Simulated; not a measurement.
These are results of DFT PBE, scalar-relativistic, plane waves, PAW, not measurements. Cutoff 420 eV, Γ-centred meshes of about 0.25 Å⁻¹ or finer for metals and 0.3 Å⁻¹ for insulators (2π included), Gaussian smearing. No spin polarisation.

Temperature and zero-point effects are left out.

Two forms of BW2 were relaxed alike.

1.

```cif
data_structure
_symmetry_space_group_name_H-M 'Pnnm'
_symmetry_Int_Tables_number 58
_cell_length_a 4.7567
_cell_length_b 5.3973
_cell_length_c 3.0788
_cell_angle_alpha 90.000
_cell_angle_beta 90.000
_cell_angle_gamma 90.000
_cell_volume 79.04
loop_
_atom_site_label
_atom_site_type_symbol
_atom_site_symmetry_multiplicity
_atom_site_Wyckoff_symbol
_atom_site_fract_x
_atom_site_fract_y
_atom_site_fract_z
_atom_site_occupancy
B1 B 2 a 0.00000 0.00000 0.00000 1
W1 W 4 g 0.23437 0.34674 0.00000 1
```

2.

```cif
data_structure
_symmetry_space_group_name_H-M 'I4/mmm'
_symmetry_Int_Tables_number 139
_cell_length_a 2.7981
_cell_length_b 2.7981
_cell_length_c 9.8368
_cell_angle_alpha 90.000
_cell_angle_beta 90.000
_cell_angle_gamma 90.000
_cell_volume 77.02
loop_
_atom_site_label
_atom_site_type_symbol
_atom_site_symmetry_multiplicity
_atom_site_Wyckoff_symbol
_atom_site_fract_x
_atom_site_fract_y
_atom_site_fract_z
_atom_site_occupancy
B1 B 2 a 0.00000 0.00000 0.00000 1
W1 W 4 e 0.50000 0.50000 0.13345 1
```

Question: Which is lower in energy, and by how much?

Answer: Cell 1 is lower, by 0.33 eV/atom. Cell 1 has the marcasite type, space group Pnnm (No. 58), 13.2 Å³/atom and no gap on its mesh; cell 2 has space group I4/mmm (No. 139), 12.8 Å³/atom and no gap. Counting B atoms around W (those within 1.25 times the shortest such distance or 1.15 times the sum of covalent radii, 1.27 where that leaves under three), cell 1 has W 3 and cell 2 has W 4. In cell 1, B is surrounded by 6 W at 2.16–2.18 Å; W is surrounded by 3 B at 2.16–2.18 Å, 1 W at 2.78 Å and 11 W at 3.02–3.11 Å. In cell 2, B has 8 W at 2.37 Å and 4 B at 2.80 Å; around W lie 4 B at 2.37 Å, 1 W at 2.63 Å, 4 W at 2.80 Å and 4 W at 3.03 Å. Both come from trial cells of a structure search. A cell as deposited in COD, relaxed alike to I4/mcm, lies 145 meV/atom below the lower of the two.

Spin–orbit coupling, which can matter for W, is left out. Cells relaxed within their symmetry can be saddle points.

Timing: 3 of the runs behind this (PBE cell relaxation; inputs of 3 to 6 atoms) took 58 s to 3.7 min of wall time each, on one thread of Intel Xeon Platinum 8375C (Ice Lake). Launch command: `dft run input.yaml --threads 1 --pin off --max-ram 2560MiB --backend cpu --events-out ev --progress --plain --runs-dir out`. The hosts were shared, and the program was a development build.
